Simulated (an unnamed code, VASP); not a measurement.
Given: the input of a run of the unnamed code on Al2O3.

File input.yaml:

```yaml
crystal:
  lattice:
    - [2.3988000139, 1.3849478338, 4.4627087]
    - [-2.3988000139, 1.3849478338, 4.4627087]
    - [0.0, -2.7698956675, 4.4627087]
  atoms:
    - { symbol: Al, position: [0.69319815, 0.69319815, 0.69319815] }
    - { symbol: Al, position: [0.30680185, 0.30680185, 0.30680185] }
    - { symbol: Al, position: [0.5, 0.5, 0.5] }
    - { symbol: Al, position: [0.0, 0.0, 0.0] }
    - { symbol: O, position: [0.10797252, 0.39603771, 0.72036147] }
    - { symbol: O, position: [0.27963853, 0.89202748, 0.60396229] }
    - { symbol: O, position: [0.60396229, 0.27963853, 0.89202748] }
    - { symbol: O, position: [0.39603771, 0.72036147, 0.10797252] }
    - { symbol: O, position: [0.72036147, 0.10797252, 0.39603771] }
    - { symbol: O, position: [0.89202748, 0.60396229, 0.27963853] }
hamiltonian:
  xc: pbesol
  pseudopotentials: { kind: paw }
  dispersion: d4
kpoints:
  mp_grid: { grid: [7, 7, 7] }
scf:
  occupations: { method: fermi_dirac, width: 0.05 }
output:
  forces: true
  stress: true
  eigenvalues: true
relax:
  f_tol: 0.01
  max_steps: 40
  cell: { stress_tol: 0.05 }
```

Potentials or basis: unnamed-code PAW.

Launch:

```console
$ dft run input.yaml --threads 4 --pin off --max-ram 11264MiB --backend cpu --events-out ev --progress --plain --runs-dir out
```

**Question.** Set up the same calculation for VASP 6.6.1. Potentials there: VASP PAW PBE potentials, release 64 (Al, O).

**Answer.** As run (the cutoff follows the program's own potentials):

File INCAR:

```
SYSTEM = Al2O3
PREC = Accurate
ENCUT = 600
EDIFF = 1E-6
ISMEAR = -1
SIGMA = 0.05
LREAL = .False.
LASPH = .True.
NELM = 80
ALGO = Normal
ISIF = 3
LWAVE = .False.
LCHARG = .False.
GGA = PS
IVDW = 13
IBRION = 2
NSW = 40
EDIFFG = -0.01
```

KPOINTS

```
Automatic mesh
0
Gamma
  7 7 7
  0 0 0
```

Contents of POSCAR:

```
Al2O3
1.0
    2.3988000139      1.3849478338      4.4627087000
   -2.3988000139      1.3849478338      4.4627087000
    0.0000000000     -2.7698956675      4.4627087000
Al O
4 6
Direct
    0.6931981500      0.6931981500      0.6931981500
    0.3068018500      0.3068018500      0.3068018500
    0.5000000000      0.5000000000      0.5000000000
    0.0000000000      0.0000000000      0.0000000000
    0.1079725200      0.3960377100      0.7203614700
    0.2796385300      0.8920274800      0.6039622900
    0.6039622900      0.2796385300      0.8920274800
    0.3960377100      0.7203614700      0.1079725200
    0.7203614700      0.1079725200      0.3960377100
    0.8920274800      0.6039622900      0.2796385300
```

Potentials or basis: VASP PAW PBE potentials, release 64 (Al, O).

The run is started by

```console
$ cat potpaw_PBE.64/Al/POTCAR potpaw_PBE.64/O/POTCAR > POTCAR
$ mpirun -np 1 vasp_std > vasp.out
```

Both were run:

|  | VASP | unnamed code | unnamed code less VASP |
| --- | --- | --- | --- |
| gap on the k mesh at the Fermi level, each at its own relaxed structure (eV) | 5.97 | 5.96 | -0.015 |
| relaxed volume (Å³/atom) | 8.87 | 8.88 | +0.008 |
| relaxed cell length with the largest relative difference (Å) | 5.243 | 5.247 | +0.0036 |

Caveats: the PAW data sets were made with another functional, which shifts forces and pressure a little (VASP); an odd mesh through Γ misses points on the zone boundary, where band edges often lie (VASP); odd divisions of the mesh miss points on the zone boundary, where band edges often lie, so the gap on the mesh can be too wide (unnamed code); the plane-wave basis is chosen anew once the cell has moved, so the energies of steps on either side of that aren't comparable (unnamed code); the pressure holds a Pulay correction of +0.9 GPa for the finite cutoff (unnamed code); the PAW data sets come from PBE, with cores solved anew for the run's functional, which leaves a small shift of forces and pressure (unnamed code). PBEsol gaps usually lie below the measured ones, often by a third to a half.

Run times:

|  | unnamed code | VASP |
| --- | --- | --- |
| wall time | 20 s | not given |
| run on | 4 threads | 1 core |
| processor | Arm Neoverse V1 | AMD EPYC 9R45 (Zen 5) |
| launch command | `dft run input.yaml --threads 4 --pin off --max-ram 11264MiB --backend cpu --events-out ev --progress --plain --runs-dir out` | `mpirun -np 1 vasp_std > vasp.out` |

Each run was timed once on a shared host, so it is rough. The unnamed code's time covers its whole relaxation, of 6 steps. The unnamed code was a development build.
